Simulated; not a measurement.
## MoS$_{2}$: a prediction, then the measurements

Computed with DFT PBE, scalar-relativistic, plane waves, PAW.

Plane waves to 420 eV, a k mesh through Γ of 12×12×2 on the computed 6-atom cell and Gaussian smearing (0.02 eV); no spin polarisation.

Relaxed structure:

```xyz
6
Lattice="3.1852 0.0000 0.0000 -1.5926 2.7585 0.0000 0.0000 0.0000 14.7008" Properties=species:S:1:pos:R:3 pbc="T T T"
Mo    1.5926    0.9195   11.0256
Mo    0.0000    1.8390    3.6752
S     0.0000    1.8390    9.4631
S     0.0000    1.8390   12.5880
S     1.5926    0.9195    2.1127
S     1.5926    0.9195    5.2376
```

| Quantity | Value |
| --- | --- |
| Space group | P6_3/mmc (No. 194) |
| Volume per atom | 21.53 Å³ |
| Formation energy from the elements' standard states (uncorrected) | -0.893 eV/atom |
| Kohn–Sham band gap | 1.43 eV, indirect from Γ to K |
| Orbital (Löwdin) character of the top 1 eV of the valence band | Mo 4d 67 %, S 3p 29 % |
| Orbital (Löwdin) character of the lowest 1 eV of the conduction band | Mo 4d 63 %, S 3p 32 % |
| Electron masses at the edge by direction of the standard setting (m_e; one valley, along these axes only; no spin-orbit coupling) | x: 0.53, 0.39; y: 0.53, 0.39; z: over 30, over 30 |
| Hole masses at the edge by direction of the standard setting (m_e; one valley, along these axes only; no spin-orbit coupling) | x: 1.6; y: 1.6; z: 0.93 |
| Electronic dielectric constant xx, yy, zz (independent particles) | 13.6, 13.6, 7.3 |
| Bader charge by site (e) | Mo (2 in the cell) 1.24, S (4 in the cell) -0.62 |

The cell holds layers, chains or molecules and no dispersion correction was added, so their binding is poorly described.

**Against measurements.**

A measured lattice constant c of MoS2 is 12.32 Å (quoted in “Pressure coefficients for direct optical transitions in MoS2, MoSe2, WS2, and WSe2 crystals and semiconductor to metal transitions”, 2016, pmc:4877596); the calculated 14.701 Å exceeds it by 19.3 %. The calculation is for 0 K without zero-point motion.

The cell was reached from a generator's guess, though it ends in a space group that the part of the Crystallography Open Database at hand lists for this formula. Kohn–Sham gaps at this level usually fall short of measured ones. Löwdin shares on free-atom orbitals overweight diffuse shells in the empty bands.

Cost: 4 of the runs behind this (inputs of 6 atoms) took 2.8 to 78 s of wall time each, on one thread of AMD EPYC 9R45 (Zen 5). Of these: PBE cell relaxation (2 runs), 2.8 to 29 s each; PBE single point, 47 s. Launch command: `dft run input.yaml --threads 1 --pin off --max-ram 2560MiB --backend cpu --events-out ev --progress --plain --runs-dir out`. The times give a sense of scale, and aren't a controlled comparison. The hosts were shared with other jobs. The program was a development build.
